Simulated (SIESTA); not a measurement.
# Cu3Pt under changes of volume

One of the cells (12.766 Å³/atom); the others are scaled copies at fixed shape and fractional positions:

```
CELL_PARAMETERS angstrom
3.71000 0.00000 0.00000
0.00000 3.71000 0.00000
0.00000 0.00000 3.71000
ATOMIC_POSITIONS crystal
Pt 0.00000 0.00000 0.00000
Cu 0.50000 0.50000 0.00000
Cu 0.50000 0.00000 0.50000
Cu 0.00000 0.50000 0.50000
```

* Program: SIESTA 5.4.2
* Functional: PBEsol
* Potentials or basis: PseudoDojo 0.4 standard (PBEsol files)
* Basis: DZP (energy shift 0.003 Ry; two zetas on semicore shells)
* Grid cutoff: 800 Ry
* Energy shift: 0.003 Ry
* k mesh: 7 × 7 × 7
* Occupations: fermi-dirac, width 0.05 eV
* Spin: no spin polarisation

| volume (Å³/atom) | energy over the lowest point (meV/atom) | pressure (GPa) |
| --- | --- | --- |
| 12.000 | 7.09 | 6.5 |
| 12.256 | 0.09 | 2.3 |
| 12.511 | 0.00 | -2.1 |
| 12.766 | 6.52 | -5.9 |
| 13.022 | 18.67 | -9.2 |
| 13.277 | 35.28 | -11.6 |
| 13.532 | ? | ? |

What does the run at 13.532 Å³/atom give?

Energy over the lowest point 56.17 meV/atom; pressure -14.4 GPa.

Worked out: A Birch-Murnaghan fit of order 3 (a polynomial in V^(-2/3)) to the other rows has its minimum at 12.38 Å³/atom with B0 = V·E''(V) = 207 GPa and B' = 5.7. It gives 56.22 meV/atom at 13.532 Å³/atom, against the run's 56.17, and -dE/dV = -14.3 GPa, against -14.4.

Energies are extrapolated to zero smearing.

Caveats: short orbitals over semicore shells can move pressures by several GPa; the basis of atomic orbitals isn't converged, which shifts pressures, moduli and gaps.

Time and hardware: 7 timed runs behind this (PBEsol single point; inputs of 4 atoms) needed 56 to 74 s of wall time each (median 60 s), on one thread of Intel Xeon 6975P-C (Granite Rapids). Launch command of the longest: `siesta < Cu3Pt.fdf > Cu3Pt.out 2>&1`. The hosts were shared, so the times are rough.
